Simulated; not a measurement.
The system is SiRu.

```xyz
2
Lattice="2.9161 0.0000 0.0000 0.0000 2.9161 0.0000 0.0000 0.0000 2.9161" Properties=species:S:1:pos:R:3 pbc="T T T"
Ru    0.0000    0.0000    0.0000
Si    1.4581    1.4581    1.4581
```

The cell comes from a database or a generator and needn't be the stable form of this composition.

```yaml
Program: an electronic-structure code
Task: relaxation of cell and atoms
Functional: B3LYP
Potentials_or_basis: built-in PAW
Cutoff: "420 eV (not typed: the program's choice for these potentials)"
k_mesh: 5 × 5 × 5
Occupations: fermi-dirac, width 0.05 eV
Spin: no spin polarisation
```

At the start: volume 12.40 Å³/atom.

Task: Where does the relaxation end?

Result: It ends after 4 steps and the volume is 12.70 Å³/atom (+2.4 %); space group Pm-3m (No. 221, to 0.05 Å).

Step by step:
| step | energy change (eV) | largest force (eV/Å) | volume (Å³) |
| --- | --- | --- | --- |
| 1 | 0.0000 | 0.0000 | 24.80 |
| 2 | -0.0111 | 0.0000 | 25.49 |
| 3 | -0.0114 | 0.0000 | 25.39 |
| 4 | -0.0116 | 0.0000 | 25.39 |

Final structure:
```
Ru Si
1.0
     2.93928    0.00000    0.00000
     0.00000    2.93928    0.00000
     0.00000    0.00000    2.93928
Ru Si
1 1
Direct
  0.00000 0.00000 0.00000
  0.50000 0.50000 0.50000
```

Caveat: the k mesh is coarse (spacing up to 0.43 Å⁻¹), so the values aren't converged, least of all with exact exchange; the plane-wave basis is chosen anew once the cell has moved, so the energies of steps on either side of that aren't comparable; the PAW data sets come from PBE, with cores solved anew for the run's functional, which leaves a small shift of forces and pressure.

Cost: the B3LYP cell relaxation behind this (2 atoms in its input) needed 34 s on one NVIDIA H100 GPU, with 2 threads of AMD EPYC 7R13 (Zen 3). The host was shared with other jobs. The program was a development build.
